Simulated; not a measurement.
PbO: changing the choice of potentials or basis

It takes space group P4/nmm (No. 129, tetragonal). The conventional cell has a = 3.990 Å, b = 3.990 Å, c = 5.010 Å, α = 90.00°, β = 90.00°, γ = 90.00°. Pb (site symmetry 4mm) is surrounded by 4 O at 2.33 Å. Around O (site symmetry -4m2) lie 4 Pb at 2.33 Å.

Kept alike: task band structure; functional PBE; k mesh 7 × 7 × 6; occupations fermi-dirac, width 0.05 eV; no spin polarisation. Program: an electronic-structure code. Cutoffs run from 680 to 1800 eV. The mesh is that of the run's cell of 4 atoms. No spin-orbit coupling.

| choice of potentials or basis | pressure (GPa) |
| --- | --- |
| NC | 3.02 |
| built-in PAW (files of its older set among them) | 3.04 |
| JTH PAW | 3.07 |
| PseudoDojo standard (PBE files) | 2.89 |
| PseudoDojo stringent (PBE files) | 2.83 |
| SPMS NC | 2.78 |
| SSSP efficiency PAW | 3.56 |

Pressure is positive in compression, with a Pulay correction for the finite cutoff.

What does the choice of potentials or basis change here?

The pressure runs from 2.78 (SPMS NC) to 3.56 GPa (SSSP efficiency PAW).

Time and hardware: 7 timed runs behind this (PBE band structure; inputs of 4 atoms) took 13 to 50 s of wall time each (median 30 s), on 2 threads of Arm Neoverse V2. The hosts were shared with other jobs. The program was a development build.
